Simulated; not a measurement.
Crystal: CoPd.

```
Pd Co
1.0
     1.34593    0.77707    4.29392
    -1.34593    0.77707    4.29392
     0.00000   -1.55415    4.29392
Pd Co
1 1
Direct
  0.50000 0.50000 0.50000
  0.00000 0.00000 0.00000
```

The cell comes from a database or a generator and needn't be the stable form of this composition.

| Item | Value |
| --- | --- |
| Program | unnamed code |
| Task | relaxation of cell and atoms |
| Functional | PBEsol |
| Potentials or basis | all-electron LAPW, scalar-relativistic |
| Basis error allowed | 0.001 eV/atom |
| k mesh | 11 × 11 × 11 |
| Occupations | fermi-dirac, width 0.05 eV |
| Spin | collinear spin, ferromagnetic start |
| Starting moments | [0.0, 2.0] μB |

At the start: volume 13.47 Å³/atom.

How do energy, volume and symmetry change on relaxing?

Over 5 steps the energy falls by 23.8 meV/atom and the volume is 12.77 Å³/atom (-5.2 %); space group R-3m (No. 166, to 0.05 Å); moment 2.17 μB per cell.

Step by step:
```tsv
step	energy change (eV)	largest force (eV/Å)	volume (Å³)
1	0.0000	0.0000	26.95
2	-0.0459	0.0000	25.29
3	-0.0476	0.0000	25.56
4	-0.0476	0.0000	25.53
5	-0.0476	0.0000	25.53
```

Final structure:
```
Pd Co
1.0
     1.31944    0.76178    4.23357
    -1.31944    0.76178    4.23357
     0.00000   -1.52356    4.23357
Pd Co
1 1
Direct
  0.50000 0.50000 0.50000
  0.00000 0.00000 0.00000
```

Run time: the PBEsol cell relaxation behind this (2 atoms in its input) took 57 s on 2 threads of AMD EPYC 9R45 (Zen 5), with a peak memory of 0.98 GiB. Launch command: `dft run input.yaml --threads 2 --pin off --max-ram 6144MiB --backend cpu --events-out ev --progress --plain --runs-dir out`. The host was shared, so the time is rough. The program was a development build.
